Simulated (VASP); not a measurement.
# Cu2O (Cuprite) (Pn-3m) in VASP: a series of runs, part 2 of 2

VASP 6.6.1. Earlier steps stand in the parts before.

## Step 4: Relaxation of cell and atoms, revPBE+D3

INCAR reads:

```
SYSTEM = Cu2O
PREC = Accurate ; ENCUT = 600
EDIFF = 1E-7 ; ISMEAR = -1
SIGMA = 0.05 ; LREAL = .FALSE.
LASPH = .TRUE. ; NELM = 80
ALGO = Normal ; ISIF = 3
LWAVE = .FALSE. ; LCHARG = .FALSE.
GGA = RE ; IVDW = 11
IBRION = 2 ; NSW = 60
EDIFFG = -0.01
```

KPOINTS reads:

```
regular mesh
0
G
  6 6 6
  0 0 0
```

POSCAR reads:

```
Cu2O
1.0
    4.2600000000      0.0000000000      0.0000000000
    0.0000000000      4.2600000000      0.0000000000
    0.0000000000      0.0000000000      4.2600000000
Cu O
4 2
Direct
    0.7500000000      0.2500000000      0.7500000000
    0.7500000000      0.7500000000      0.2500000000
    0.2500000000      0.7500000000      0.7500000000
    0.2500000000      0.2500000000      0.2500000000
    0.5000000000      0.5000000000      0.5000000000
    0.0000000000      0.0000000000      0.0000000000
```

Potentials or basis: VASP PAW PBE potentials, release 64 (Cu, O).

On the command line:

```console
$ cat potpaw_PBE.64/Cu/POTCAR potpaw_PBE.64/O/POTCAR > POTCAR
$ mpirun -np 1 vasp_std > vasp.out
```

OUTCAR:

```text
SYSTEM = Cu2O
   PREC = Accurate
   ENCUT = 600
   EDIFF = 1E-7
   ISMEAR = -1
   LREAL = .FALSE.
   LASPH = .TRUE.
   NELM = 80
   ISIF = 3
   GGA = RE
   IVDW = 11
   IBRION = 2
   NSW = 60
   EDIFFG = -0.01
 IVDW          = 11

 ion  position               nearest neighbor table
   1  0.750  0.250  0.750-   5 1.84   6 1.84
   2  0.750  0.750  0.250-   5 1.84   6 1.84
   3  0.250  0.750  0.750-   5 1.84   6 1.84
   4  0.250  0.250  0.250-   5 1.84   6 1.84
   5  0.500  0.500  0.500-   1 1.84   2 1.84   3 1.84   4 1.84
   6  0.000  0.000  0.000-   1 1.84   2 1.84   3 1.84   4 1.84

  LATTYP: Found a simple cubic cell.
 ALAT       =     4.2600000000

  Lattice vectors:

 A1 = (   4.2600000000,   0.0000000000,   0.0000000000)
 A2 = (   0.0000000000,   4.2600000000,   0.0000000000)
 A3 = (   0.0000000000,   0.0000000000,   4.2600000000)

Analysis of symmetry for initial positions (statically):
=====================================================================
 Subroutine PRICEL returns:
 Original cell was already a primitive cell.

 Routine SETGRP: Setting up the symmetry group for a
 simple cubic supercell.

 Subroutine GETGRP returns: Found 48 space group operations
 (whereof 24 operations were pure point group operations)
 out of a pool of 48 trial point group operations.

The static configuration has the point symmetry T_d .
 The point group associated with its full space group is O_h .

Analysis of symmetry for dynamics (positions and initial velocities):
=====================================================================
 Subroutine PRICEL returns:
 Original cell was already a primitive cell.

 Routine SETGRP: Setting up the symmetry group for a
 simple cubic supercell.

 Subroutine GETGRP returns: Found 48 space group operations
 (whereof 24 operations were pure point group operations)
 out of a pool of 48 trial point group operations.

The dynamic configuration has the point symmetry T_d .
[... 104 lines left out ...]
   LREAL  =      F    real-space projection
   EDIFFG = -.1E-01   stopping-criterion for IOM
   NSW    =     60    number of steps for IOM
   IBRION =      2    ionic relax: 0-MD 1-quasi-New 2-CG
   NFREE  =      1    steps in history (QN), initial steepest desc. (CG)
   ISIF   =      3    stress and relaxation
   ISYM   =      2    0-nonsym 1-usesym 2-fastsym
   POTIM  = 0.5000    time-step for ionic-motion
   TEBEG  =    0.0;   TEEND  =   0.0 temperature during run
   PSTRESS=    0.0 pullay stress
   NELECT =      56.0000    total number of electrons
   NUPDOWN=      -1.0000    fix difference up-down
   EMIN   =  10.00;   EMAX   =-10.00  energy-range for DOS
   EFERMI =   0.00;   METHOD = LEGACY
   ISMEAR =    -1;   SIGMA  =   0.05  broadening in eV -4-tet -1-fermi 0-gaus
   EFERMI_NEDOS =   21; number of points for ismear=-14 and -15
   IALGO  =     38    algorithm
   IMIX   =      4    mixing-type and parameters
     AMIX     =   0.40;   BMIX     =  1.00
     AMIX_MAG =   1.60;   BMIX_MAG =  1.00
  volume/ion in A,a.u.               =      12.88        86.95
  Fermi-wavevector in a.u.,A,eV,Ry     =   1.470261  2.778391 29.411289  2.161669
  Thomas-Fermi vector in A             =   2.585540
   LORBIT       =      0    0 simple, 1 ext, 2 COOP (PROOUT), +10 PAW based schemes
   GGA     = RE    functional components
   LHFCALC =     F    Hartree Fock is set to
   AEXX    =    0.0000 exact exchange contribution
   IVDW    =    11    specifies the selected vdW correction
   LEPSILON=     F    determine dielectric tensor
   LRPA    =     F    only Hartree local field effects (RPA)
 conjugate gradient relaxation of ions
 non-spin polarized calculation
  energy-cutoff  :      600.00
  volume of cell :       77.31
 maximum number of plane-waves:      2601
 NGX is ok and might be reduce to    36
   NGX = 17   NGY = 17   NGZ = 17

--------------------------------------- Ionic step        1  -------------------------------------------

 number of electron      55.9999976 magnetization

 Free energy of the ion-electron system (eV)
  ---------------------------------------------------
  ext. energy  EPLUGINS =         0.00000000
  ---------------------------------------------------
  free energy    TOTEN  =       -25.07480476 eV

  energy without entropy =      -25.07472408  energy(sigma->0) =      -25.07476442

 E-fermi :   5.2271     XC(G=0): -10.9111

 val. band max:        4.9084317476   @ k =   0.0000   0.0000   0.0000
 cond. band min:       5.4486284087   @ k =   0.0000   0.0000   0.0000
 fundamental gap:      0.5401966611
 Fermi energy:         5.2270587034

 k-point     1 :       0.0000    0.0000    0.0000
  band No.  band energies     occupation
      1     -15.3336      2.00000
      2     -14.6046      2.00000
      3      -2.3385      2.00000
      4      -2.3385      2.00000
      5      -2.3385      2.00000
      6       0.0515      2.00000
[... 796 lines left out ...]
--------------------------------------- Ionic step        3  -------------------------------------------

 number of electron      55.9999966 magnetization

 Free energy of the ion-electron system (eV)
  ---------------------------------------------------
  ext. energy  EPLUGINS =         0.00000000
  ---------------------------------------------------
  free energy    TOTEN  =       -25.15008085 eV

  energy without entropy =      -25.14993968  energy(sigma->0) =      -25.15001027

 E-fermi :   4.8709     XC(G=0): -10.7497

 val. band max:        4.5823475059   @ k =   0.0000   0.0000   0.0000
 cond. band min:       5.0595497680   @ k =   0.0000   0.0000   0.0000
 fundamental gap:      0.4772022621
 Fermi energy:         4.8709406439

 k-point     1 :       0.0000    0.0000    0.0000
  band No.  band energies     occupation
      1     -15.4177      2.00000
      2     -14.7435      2.00000
      3      -2.4119      2.00000
      4      -2.4119      2.00000
      5      -2.4119      2.00000
      6      -0.0900      2.00000
[... 746 lines left out ...]
  FREE ENERGIE OF THE ION-ELECTRON SYSTEM (eV)
  ---------------------------------------------------
  free  energy   TOTEN  =       -27.6878213739 eV

  energy  without entropy=      -27.6876802045  energy(sigma->0) =      -27.68775079

 reached required accuracy - stopping structural energy minimisation
```

OSZICAR:

```text
N       E                     dE             d eps       ncg     rms          rms(c)
DAV:   1     0.550143647793E+03    0.55014E+03   -0.28145E+04  1320   0.296E+03
DAV:   2     0.655071582571E+02   -0.48464E+03   -0.47275E+03  1322   0.506E+02
DAV:   3    -0.249887810248E+02   -0.90496E+02   -0.87921E+02  1884   0.240E+02
[... 33 lines left out ...]
DAV:   6    -0.251500803982E+02    0.10512E-03   -0.49045E-04  2108   0.306E-01    0.135E-02
DAV:   7    -0.251500822772E+02   -0.18790E-05   -0.49607E-05  1747   0.446E-02    0.507E-03
DAV:   8    -0.251500809932E+02    0.12840E-05   -0.24061E-06  1939   0.139E-02    0.103E-03
DAV:   9    -0.251500808107E+02    0.18248E-06   -0.17494E-07   910   0.541E-03    0.260E-04
DAV:  10    -0.251500808544E+02   -0.43608E-07   -0.26687E-08   675   0.182E-03
   3 F= -.27687821E+02 E0= -.27687751E+02  d E =-.219204E-01
```

CONTCAR:

```text
Cu2O
   1.00000000000000
     4.3021389640980603   -0.0000000000000000   -0.0000000000000000
    -0.0000000000000000    4.3021389640980603   -0.0000000000000000
    -0.0000000000000000   -0.0000000000000000    4.3021389640980603
  Cu              O
     4     2
Direct
     0.7500000000000000    0.2500000000000000    0.7500000000000000
     0.7500000000000000    0.7500000000000000    0.2500000000000000
     0.2500000000000000    0.7500000000000000    0.7500000000000000
     0.2500000000000000    0.2500000000000000    0.2500000000000000
     0.5000000000000000    0.5000000000000000    0.5000000000000000
     0.0000000000000000    0.0000000000000000    0.0000000000000000

  0.00000000E+00  0.00000000E+00  0.00000000E+00
  0.00000000E+00  0.00000000E+00  0.00000000E+00
  0.00000000E+00  0.00000000E+00  0.00000000E+00
  0.00000000E+00  0.00000000E+00  0.00000000E+00
  0.00000000E+00  0.00000000E+00  0.00000000E+00
  0.00000000E+00  0.00000000E+00  0.00000000E+00
```

Run time: 2.3 min. Hardware: 1 thread of Intel Xeon Platinum 8488C (Sapphire Rapids), shared host; peak memory 0.24 GiB.

Results:

```yaml
Free_energy: -27.6878 eV
Relaxed_volume: 13.27 Å³/atom
Relaxed_cell: a = 4.302 Å, b = 4.302 Å, c = 4.302 Å, α = 90.00°, β = 90.00°, γ = 90.00°
Space_group_after_relaxing_to_0.05_Å: Pn-3m (No. 224)
Energy_gained_by_relaxing: 3.7 meV/atom
Ionic_steps: 3
Pressure_after_relaxing: 0.0 GPa
Band_gap_on_the_k_mesh: 0.48 eV, direct
Dispersion_energy_per_atom: -0.423 eV
```

The path:
```csv
step,energy change (eV),largest force (eV/Å),pressure (GPa),volume (Å³)
1,0.0000,0.0000,3.11,77.31
2,-0.0209,0.0000,-0.63,80.15
3,-0.0219,0.0000,0.00,79.63
```

Final structure:
```yaml
crystal:
  lattice:
    - [4.30214, 0.00000, 0.00000]
    - [0.00000, 4.30214, 0.00000]
    - [0.00000, 0.00000, 4.30214]
  atoms:
    - { symbol: Cu, position: [0.75000, 0.25000, 0.75000] }
    - { symbol: Cu, position: [0.75000, 0.75000, 0.25000] }
    - { symbol: Cu, position: [0.25000, 0.75000, 0.75000] }
    - { symbol: Cu, position: [0.25000, 0.25000, 0.25000] }
    - { symbol: O, position: [0.50000, 0.50000, 0.50000] }
    - { symbol: O, position: [0.00000, 0.00000, 0.00000] }
```

Caveat: the PAW data sets were made with another functional, which shifts forces and pressure a little. Zero-point motion and thermal expansion aren't in these numbers.

## Step 5: Overview

```tsv
level	gap on the mesh (eV)	pressure (GPa)	relaxed volume (Å³/atom)
RPBE+D3(BJ)	0.80	-0.1	11.61
RPBE+D4	0.54	0.0	12.92
revPBE+D3	0.48	0.0	13.27
```

Alike in all rows: task relaxation of cell and atoms; potentials or basis VASP PAW PBE potentials, release 64 (Cu, O); no spin polarisation; cell relaxed; k mesh 6 × 6 × 6; cutoff (eV) 600; smearing fermi-dirac 0.05 eV.

Caveats: the PAW data sets were made with another functional, which shifts forces and pressure a little.

Absolute energies hang on the potentials; compare differences alone.
